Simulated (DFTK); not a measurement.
# HgS (F-43m) in DFTK: equation of state

Aim: energy against volume of HgS in PBEsol, for its equilibrium volume and stiffness.

Program: DFTK 0.8.2. These are calculated values, not measurements. Logs are shortened: lines on timing, memory, paths and dates and some standing lists are left out, and cuts for length are marked.

### 1 Starting point

The structure is cubic, space group F-43m (No. 216). The conventional cell has a = 5.852 Å, b = 5.852 Å, c = 5.852 Å, α = 90.00°, β = 90.00°, γ = 90.00°. Hg (site symmetry -43m) has 4 S at 2.53 Å as nearest neighbours. Around S (site symmetry -43m) lie 4 Hg at 2.53 Å.

Measurements of this composition are mostly on another form, of space group No. 152.

### 2 Equation of state, PBEsol

Input file run.jl:

```julia
using DFTK
using PseudoPotentialData
using Unitful, UnitfulAtomic
using LinearAlgebra, Printf
include("save.jl")
disable_threading()

# lattice vectors are the columns
lattice = austrip(1u"Å") * [           0.0        2.92585        2.92585;
                  2.92585            0.0        2.92585;
                  2.92585        2.92585            0.0]
symbols   = [:Hg, :S]
positions = [[0.0, 0.0, 0.0],
             [0.75, 0.75, 0.75]]
pseudopotentials = PseudoFamily("dojo.nc.sr.pbesol.v0_4_1.standard.upf")
elements = Dict(s => ElementPsp(s, pseudopotentials) for s in unique(symbols))
atoms    = [elements[s] for s in symbols]

build_model(lattice, positions; symmetries=true) =
    model_DFT(lattice, atoms, positions;
              functionals=PBEsol(),
              temperature=austrip(0.05u"eV"),
              smearing=Smearing.FermiDirac(),
              symmetries)
Ecut  = 39.0  # hartree
kgrid = [8, 8, 8]
tol   = 1e-6
to_GPa = ustrip(uconvert(u"GPa", 1u"hartree/bohr^3"))

results["points"] = []
for scale in [0.94, 0.96, 0.98, 1.0, 1.02, 1.04, 1.06]
    println("\n=== scale = ", scale)
    model = build_model(cbrt(scale) * lattice, positions)
    basis = PlaneWaveBasis(model; Ecut, kgrid)
    t0 = time()
    scfres = self_consistent_field(basis;
                                   tol,
                                   nbandsalg=AdaptiveBands(model; n_bands_converge=18))
    seconds = time() - t0
    @printf "SCF: %d iterations, %.1f s\n" scfres.n_iter seconds
    forces = compute_forces_cart(scfres)
    stress = compute_stresses_cart(scfres)
    @printf "V = %.5f Å^3  F = %.8f Ha  max force = %.5f eV/Å  p = %.4f GPa\n" ustrip(auconvert(u"Å^3", model.unit_cell_volume)) scfres.energies.total ustrip(auconvert(u"eV/Å", maximum(norm, forces))) (-tr(stress) / 3 * to_GPa)
    push!(results["points"], save_scf!(scfres; forces, stress, d=Dict{String,Any}("seconds" => seconds, "n_matvec" => get(scfres, :n_matvec, 0))))
end

# third-order Birch-Murnaghan fit in x = V^(-2/3)
V = [0.94, 0.96, 0.98, 1.0, 1.02, 1.04, 1.06] * abs(det(lattice))
E = [p["total"] for p in results["points"]]
x = V .^ (-2 / 3)
c = [x .^ 0 x x .^ 2 x .^ 3] \ E
Δ = c[3]^2 - 3c[2] * c[4]
if Δ > 0
    x0 = (-c[3] + sqrt(Δ)) / 3c[4]
    B0 = 4 / 9 * x0^(7 / 2) * (2c[3] + 6c[4] * x0)
    @printf "V0 = %.4f Å^3  B0 = %.2f GPa\n" ustrip(auconvert(u"Å^3", x0^(-3 / 2))) B0 * to_GPa
end
```

Potentials or basis: dojo.nc.sr.pbesol.v0_4_1.standard.upf (PBEsol).

On the command line:

```
$ julia --threads=1 run.jl  # save.jl only writes the numbers to a file and isn't shown; printed stress counts tension as positive; times include loading and compiling
```

Standard output:

```text
=== scale = 0.94
n     Energy            log10(ΔE)   log10(Δρ)   Diag   Δtime
---   ---------------   ---------   ---------   ----   ------
  1   -177.5503459201                   -0.95    5.2    15.2s
  2   -177.5747031098       -1.61       -1.36    1.5    8.69s
  3   -177.5804486805       -2.24       -1.84    3.2    11.7s
  4   -177.5805152226       -4.18       -2.15    1.0    10.1s
  5   -177.5805436097       -4.55       -2.86    2.0    9.31s
  6   -177.5805451492       -5.81       -3.51    2.0    8.93s
  7   -177.5805452615       -6.95       -3.98    2.6    10.2s
  8   -177.5805452690       -8.12       -4.40    2.1    7.31s
  9   -177.5805452717       -8.56       -5.10    2.0    8.14s
 10   -177.5805452718      -10.06       -6.00    2.6    9.24s
SCF: 10 iterations, 100.6 s
V = 47.08841 Å^3  F = -177.58054527 Ha  max force = 0.00000 eV/Å  p = 5.2974 GPa

=== scale = 0.96
n     Energy            log10(ΔE)   log10(Δρ)   Diag   Δtime
---   ---------------   ---------   ---------   ----   ------
[... 56 further cycles ...]
  2   -177.5741740069       -1.63       -1.31    1.2    8.37s
  3   -177.5817753635       -2.12       -1.89    3.1    8.94s
  4   -177.5818246925       -4.31       -2.24    1.3    7.53s
  5   -177.5818354714       -4.97       -3.00    2.0    7.34s
  6   -177.5818363295       -6.07       -3.41    2.7    8.61s
  7   -177.5818365086       -6.75       -4.07    2.0    9.66s
  8   -177.5818365120       -8.47       -4.48    2.4    9.79s
  9   -177.5818365140       -8.69       -5.24    2.0    8.41s
 10   -177.5818365141      -10.17       -5.53    2.5    9.11s
 11   -177.5818365141      -10.92       -6.42    2.0    6.94s
SCF: 11 iterations, 101.9 s
V = 53.09970 Å^3  F = -177.58183651 Ha  max force = 0.00000 eV/Å  p = -2.5277 GPa
V0 = 50.6700 Å^3  B0 = 60.42 GPa
```

It took 22 min on 1 thread of Intel Xeon Platinum 8559C (Emerald Rapids), shared host; peak memory 2.2 GiB.

What came out:

- Equilibrium volume: 25.33 Å³/atom
- Bulk modulus: 60 GPa
- Pressure derivative of the bulk modulus: 4.9

Energy against volume, from the lowest point:
```csv
volume (Å³/atom),energy (meV/atom)
23.544,27.25
24.045,13.40
24.546,4.60
25.047,0.30
25.548,0.00
26.049,3.26
26.550,9.68
```

The run has no spin-orbit coupling, so splittings on Hg are missing. Zero-point motion and thermal expansion aren't in these numbers.

### 3 Single point, PBEsol, 23.54 Å³/atom (volume scaled by 0.94)

run.jl is that of step 2.

Potentials or basis: dojo.nc.sr.pbesol.v0_4_1.standard.upf (PBEsol).

On the command line:

```
$ julia --threads=1 run.jl  # one pass of the loop, scale = 0.94; save.jl only writes the numbers to a file and isn't shown; printed stress counts tension as positive; times include loading and compiling
```

Run time: 1.7 min. Hardware: 1 thread of Intel Xeon Platinum 8559C (Emerald Rapids), shared host.

It converged, with:

- Free energy: -4832.2128 eV
- Pressure: 5.3 GPa
- Band gap on the k mesh: none (metal or under the smearing width)

### 4 Single point, PBEsol, 24.05 Å³/atom (volume scaled by 0.96)

run.jl is that of step 3.

On the command line:

```
$ julia --threads=1 run.jl  # one pass of the loop, scale = 0.96; save.jl only writes the numbers to a file and isn't shown; printed stress counts tension as positive; times include loading and compiling
```

It took 96 s on 1 thread of Intel Xeon Platinum 8559C (Emerald Rapids), shared host.

Results (log left out):

- Free energy: -4832.2405 eV
- Pressure: 3.6 GPa
- Band gap on the k mesh: none (metal or under the smearing width)

### 5 Single point, PBEsol, 24.55 Å³/atom (volume scaled by 0.98)

run.jl is that of step 4.

On the command line:

```
$ julia --threads=1 run.jl  # one pass of the loop, scale = 0.98; save.jl only writes the numbers to a file and isn't shown; printed stress counts tension as positive; times include loading and compiling
```

It took 97 s on 1 thread of Intel Xeon Platinum 8559C (Emerald Rapids), shared host.

It converged, with:

- Free energy: -4832.2581 eV
- Pressure: 2.1 GPa
- Band gap on the k mesh: none (metal or under the smearing width)

### 6 Single point, PBEsol, 25.05 Å³/atom

run.jl is that of step 5.

Potentials or basis: dojo.nc.sr.pbesol.v0_4_1.standard.upf (PBEsol).

On the command line:

```
$ julia --threads=1 run.jl  # one pass of the loop, scale = 1.0; save.jl only writes the numbers to a file and isn't shown; printed stress counts tension as positive; times include loading and compiling
```

It took 94 s on 1 thread of Intel Xeon Platinum 8559C (Emerald Rapids), shared host.

Results (log left out):

| Property | Result |
| --- | --- |
| Free energy | -4832.2667 eV |
| Pressure | 0.7 GPa |
| Band gap on the k mesh | none (metal or under the smearing width) |

### 7 Single point, PBEsol, 25.55 Å³/atom (volume scaled by 1.02)

run.jl is that of step 6.

Potentials or basis: dojo.nc.sr.pbesol.v0_4_1.standard.upf (PBEsol).

On the command line:

```
$ julia --threads=1 run.jl  # one pass of the loop, scale = 1.02; save.jl only writes the numbers to a file and isn't shown; printed stress counts tension as positive; times include loading and compiling
```

Run time: 92 s. Hardware: 1 thread of Intel Xeon Platinum 8559C (Emerald Rapids), shared host.

What came out:

- Free energy: -4832.2673 eV
- Pressure: -0.5 GPa
- Band gap on the k mesh: none (metal or under the smearing width)

### 8 Single point, PBEsol, 26.05 Å³/atom (volume scaled by 1.04)

run.jl is that of step 7.

On the command line:

```
$ julia --threads=1 run.jl  # one pass of the loop, scale = 1.04; save.jl only writes the numbers to a file and isn't shown; printed stress counts tension as positive; times include loading and compiling
```

Run time: 1.7 min. Hardware: 1 thread of Intel Xeon Platinum 8559C (Emerald Rapids), shared host.

The run converged. Its results:

```
Free energy            : -4832.2608 eV
Pressure               : -1.6 GPa
Band gap on the k mesh : none (metal or under the smearing width)
```

### 9 Single point, PBEsol, 26.55 Å³/atom (volume scaled by 1.06)

run.jl is that of step 8.

Potentials or basis: dojo.nc.sr.pbesol.v0_4_1.standard.upf (PBEsol).

On the command line:

```
$ julia --threads=1 run.jl  # one pass of the loop, scale = 1.06; save.jl only writes the numbers to a file and isn't shown; printed stress counts tension as positive; times include loading and compiling
```

Run time: 1.7 min. Hardware: 1 thread of Intel Xeon Platinum 8559C (Emerald Rapids), shared host.

The run converged. Its results:

```yaml
Free_energy: -4832.2479 eV
Pressure: -2.5 GPa
Band_gap_on_the_k_mesh: none (metal or under the smearing width)
```
